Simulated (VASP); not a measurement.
H3OF:

```xyz
20
Lattice="5.8921 0.0000 0.0000 0.0000 4.1712 0.0000 0.0000 0.0000 6.1026" Properties=species:S:1:pos:R:3 pbc="T T T"
H     4.7278    1.0428    3.3268
H     1.1643    3.1284    2.7757
H     1.7817    1.0428    5.8270
H     4.1104    3.1284    0.2756
H     0.6035    2.2814    1.4495
H     5.2886    0.1958    4.6530
H     3.5496    3.9755    1.6018
H     2.3426    1.8899    4.5008
H     3.5496    2.2814    1.6018
H     2.3426    0.1958    4.5008
H     0.6035    3.9755    1.4495
H     5.2886    1.8899    4.6530
O     3.4219    3.1284    1.0374
O     2.4702    1.0428    5.0652
O     0.4758    3.1284    2.0139
O     5.4163    1.0428    4.0887
F     3.7460    1.0428    2.2940
F     2.1461    3.1284    3.8086
F     0.8000    1.0428    0.7573
F     5.0922    3.1284    5.3453
```

The cell comes from a database or a generator and needn't be the stable form of this composition.

Base run:

* Program: VASP 6.6.1
* Functional: r2SCAN
* Potentials or basis: VASP PAW PBE potentials, release 64 (H, O, F)
* Cutoff: 520 eV
* k mesh: 4 × 6 × 4
* Occupations: fermi-dirac, width 0.02 eV
* Spin: no spin polarisation

Its results: band gap on the k mesh 7.62 eV, direct; pressure -0.1 GPa; largest force 0.022 eV/Å.

Problem. The run is repeated on the same cell with these changes: functional from r2SCAN to PBE; further incar settings from LREAL = Auto; ALGO = Normal; EDIFF = 1e-08; NBANDS = 48 to LREAL = Auto; ALGO = Fast; EDIFF = 1e-08; NBANDS = 48. What comes out?

Solution. Band gap on the k mesh 6.97 eV, direct; pressure 3.7 GPa; largest force 0.372 eV/Å.

Caveats: the PAW data sets were made with another functional, which shifts forces and pressure a little (some runs).

A k mesh can miss the band edges.

Run times: of two timed runs behind this (inputs of 20 atoms), the shorter needed 6.3 min of wall time and the longer 14 min, on one MPI rank of Intel Xeon 6975P-C (Granite Rapids). Launch command: `mpirun -np 1 vasp_std > vasp.out`. The hosts were shared, so the times are rough.
